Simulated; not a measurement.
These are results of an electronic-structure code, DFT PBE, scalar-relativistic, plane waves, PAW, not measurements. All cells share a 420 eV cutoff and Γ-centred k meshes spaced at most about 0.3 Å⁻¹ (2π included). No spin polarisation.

All energies are static (0 K, no zero-point motion).

Two relaxed structures of Zr3N4:

A. Space group P6_3/m (No. 176), hexagonal, a = 8.804 Å, c = 3.606 Å. Zr is surrounded by 4 N at 2.04–2.09 Å; N on a site of symmetry -6 is surrounded by 3 Zr at 2.04 Å; N on a site of symmetry m is surrounded by 3 Zr at 2.07–2.09 Å.

B. Space group I-43d (No. 220), cubic, a = 6.781 Å. Around Zr lie 4 N at 2.23 Å, 4 N at 2.47 Å and 8 Zr at 3.17 Å; N has 3 Zr at 2.23 Å, 3 Zr at 2.47 Å and 3 N at 2.64 Å.

**Question.** Which would you expect to be lower, and how large is the difference?

**Answer.** B is lower, by 70 meV/atom. A has space group P6_3/m (No. 176), 17.3 Å³/atom and a gap of 2.18 eV on its mesh; B has space group I-43d (No. 220), 11.1 Å³/atom and a gap of 0.70 eV. Counting N atoms around Zr (those within 1.25 times the shortest such distance or 1.15 times the sum of covalent radii; a plus sign parts nearer from farther groups), A has Zr 4 and B has Zr 4+4. The denser one is the lower, and pressure would at first widen the difference. Origin: A, invented; B, reached from a cell as deposited in COD. The lowest form computed isn't among them: it has space group Pnma (No. 62), 12.5 Å³/atom, is reached from a Materials Project cell and lies 51 meV/atom below the best shown.

Kohn–Sham gaps at this level usually fall short of measured ones. Cells relaxed within their symmetry can be saddle points. Some types were kept out of the candidates beforehand, so the set may lack a known form.
